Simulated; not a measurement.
A first try at a scan of one input key of SrBi₃, space group Pm-3m, using the DFT code, driven from Python.

Script `srbi3_edit.py`:
```python
"""Editing single keys of the input for SrBi3."""

from dataclasses import dataclass

import dft


@dataclass(frozen=True)
class RunConfig:
    xc: str = "pbesol"
    cutoff_ev: int = 420
    kgrid: tuple[int, ...] = (1, 1, 1)
    occupations: str = "fermi_dirac"
    smearing_width: float = 0.1
    max_iterations: int = 80


settings = RunConfig()


def main() -> None:
    lattice = dft.Lattice.of(
        (5.05221907, 0.0, 0.0),
        (0.0, 5.05221907, 0.0),
        (0.0, 0.0, 5.05221907),
    )
    sites = [
        ("Sr", (0.0, 0.0, 0.0)),
        ("Bi", (0.5, 0.5, 0.0)),
        ("Bi", (0.5, 0.0, 0.5)),
        ("Bi", (0.0, 0.5, 0.5)),
    ]
    structure = dft.Crystal(lattice=lattice)
    for symbol, position in sites:
        structure = structure.atom(symbol, position)

    job = (
        structure.calculation()
        .functional(settings.xc)
        .basis(settings.cutoff_ev)
        .kpoints(*settings.kgrid)
        .occupations(settings.occupations, width=settings.smearing_width)
        .scf(max_iterations=settings.max_iterations)
        .band_table()
    )
    typed = job.input()
    rows = []
    for value in [4, 6, 9]:
        edited = typed.set(dft.key.basis.ecutrho_ratio, value)
        rep = dft.Session.from_dict(edited).plan().execute().report
        rows.append((value, rep["free_energy_ev"], rep["n_iterations"], len(rep["eigenvalues_ev"][0]) if "eigenvalues_ev" in rep else 0))
    for row in rows:
        print("; ".join(f"{name} = {round(v, 4) if isinstance(v, float) else v}" for name, v in zip(["density ratio", "F eV", "iterations", "bands listed"], row)))


if __name__ == "__main__":
    main()
```

Output of `python srbi3_edit.py`:
```text
density ratio = 4; F eV = -40212.7391; iterations = 7; bands listed = 33
density ratio = 6; F eV = -40212.739; iterations = 7; bands listed = 33
density ratio = 9; F eV = -40212.739; iterations = 7; bands listed = 33
```

The script ran to its end, but the result can't be trusted. Why?

The fault: a single k-point is too coarse for this small cell. Mended:

```diff
--- before
+++ after
@@ -11,3 +11,3 @@
     cutoff_ev: int = 420
-    kgrid: tuple[int, ...] = (1, 1, 1)
+    kspacing: float = 0.32
     occupations: str = "fermi_dirac"
@@ -40,3 +40,3 @@
         .basis(settings.cutoff_ev)
-        .kpoints(*settings.kgrid)
+        .kpoints(spacing=settings.kspacing)
         .occupations(settings.occupations, width=settings.smearing_width)
```

The mended script runs so:

Running `python srbi3_edit.py` prints:
```text
density ratio = 4; F eV = -40220.3262; iterations = 6; bands listed = 33
density ratio = 6; F eV = -40220.3261; iterations = 6; bands listed = 33
density ratio = 9; F eV = -40220.3261; iterations = 6; bands listed = 33
```

Reading the output:
- Absolute energies stand on the zero of these potentials, so only differences at equal settings mean something. A total without «per atom» is that of the cell as typed.
- For a metal this k-point mesh is coarse: on a finer one energies can move by several to tens of meV an atom and pressures by half a GPa or more, differences at one mesh by less.
- Spin-orbit coupling, which matters for elements this heavy, is left out.
- This cell is a computed structure, which may not be the phase found in nature.
- The whole script took 6.3 s on 1 thread of Arm Neoverse V2 (shared host), peak memory 0.49 GiB.

(Lines on the test bed's own set-up are left out of the output.)
